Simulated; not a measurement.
**AlP under strain**

Computed with an electronic-structure code, DFT PBE, scalar-relativistic, plane waves, PAW. Settings: 420 eV cutoff, 8×8×6 k-mesh, Gaussian smearing of 0.02 eV, no spin polarisation.

Reference structure (relaxed):

```
Al P
1.0
     2.75367    2.75367    0.00000
    -2.75367    2.75367    0.00000
     0.00000    0.00000    5.50734
Al P
2 2
Direct
  0.00000 0.00000 0.00000
  0.50000 0.50000 0.50000
  0.50000 0.00000 0.25000
  0.00000 0.50000 0.75000
```

Deformation: uniaxial strain along a, with the lengths of b and c and the atoms relaxed and the angles held, all within the symmetry that the strain leaves. Energies are extrapolated to zero smearing. Stress is positive in compression, on the Cartesian axes of the cell above. Gaps are Kohn–Sham gaps over the whole zone.

```tsv
strain (%)	ΔE (meV/atom)	a (Å)	b (Å)	c (Å)	σxx (GPa)	σyy (GPa)	σzz (GPa)	σyz (GPa)	σxz (GPa)	σxy (GPa)	gap (eV)
-3.0	7.7	3.777	3.898	5.583	1.99	1.99	0.00	0.00	0.00	1.98	1.36
-2.0	3.4	3.816	3.897	5.558	1.30	1.30	0.01	0.00	0.00	1.30	1.46
-1.0	0.8	3.855	3.896	5.533	0.65	0.65	0.01	0.00	0.00	0.64	1.55
+0.0	0.0	3.894	3.894	5.507	0.02	0.02	0.01	0.00	0.00	0.00	1.63
+1.0	0.8	3.933	3.894	5.481	-0.60	-0.60	-0.01	0.00	0.00	-0.60	1.57
+2.0	3.1	3.972	3.893	5.454	-1.18	-1.18	0.00	0.00	0.00	-1.19	1.51
+3.0	6.9	4.011	3.893	5.426	-1.75	-1.75	0.00	0.00	0.00	-1.75	1.43
```

Timing: 14 of the runs behind this (inputs of 4 atoms) took 5.3 to 52 s of wall time each (median 23 s), on one thread of AMD EPYC 7R43 (Zen 3). For example: PBE single point, 5.3 s; PBE cell relaxation (6 runs), 40 to 52 s each. This isn't a like-for-like benchmark. The hosts were shared, and the program was a development build.
